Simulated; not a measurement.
# Ti on a Ga site in GaAs

All numbers below come from an electronic-structure code, DFT LDA, scalar-relativistic, plane waves, PAW. Run with 420 eV cutoff, 2×2×2 k-mesh, Gaussian smearing of 0.02 eV, collinear spin.

Host crystal, relaxed:

```cif
data_structure
_symmetry_space_group_name_H-M 'P 1'
_symmetry_Int_Tables_number 1
_cell_length_a 3.9622
_cell_length_b 3.9622
_cell_length_c 3.9622
_cell_angle_alpha 60.000
_cell_angle_beta 60.000
_cell_angle_gamma 60.000
_cell_volume 43.98
loop_
_atom_site_label
_atom_site_type_symbol
_atom_site_fract_x
_atom_site_fract_y
_atom_site_fract_z
_atom_site_occupancy
Ga1 Ga 0.00000 0.00000 0.00000 1
As1 As 0.75000 0.75000 0.75000 1
```

Supercell of 54 atoms, rows in host cell vectors: 0 3 0; 0 0 3; 3 0 0. Atoms relax at the host's cell from a start displaced at random by 0.06 Å near the defect, so other minima may exist. The cell is small, so energies carry finite-size errors of tenths of an eV. The host's Kohn–Sham gap is 0.49 eV. Charged cells are corrected for image charges with the computed static dielectric tensor (mean 15.8) and aligned with the host's potential at far atoms (alignment terms reach 0.04 eV; the program doubts the alignment in some charges, where it is up to 0.01 eV). No band-filling term is added, and the Fermi level counts from the host's valence band top.

Starting moments were lost in some runs.

Defect: Ti on a Ga site at (0.000, 0.000, 0.000) of the host cell.

Does the neutral defect carry a moment, and how do its surroundings relax?

It changes the cell's moment by 0.77 μB (a fraction, from partly filled bands). The nearest neighbours before are 4 As at 2.43 Å; after relaxation the atoms near the site are 4 As at 2.45 Å; the largest move is 0.02 Å.

Charges +1, 0, -1 were computed. Which is stable where in the gap?

Among the charges computed the stable one is +1 at the valence band top, changing to 0 at 0.33 eV. In charge -1 the extra carrier would gain by moving to a band edge of the host, so it isn't bound in the gap. In charge 0, -1 the cell has partly filled bands: a level of the defect may be part filled, the carrier may sit in the host's bands, or levels may cross between the k points, so transitions that involve it are doubtful. Levels between neighbouring charges: (+1/0) 0.33 eV, (0/-1) 0.85 eV.

Cost: 4 runs of about 2.3 core-hours in all, on Intel Xeon 6975P-C (Granite Rapids) (shared hosts).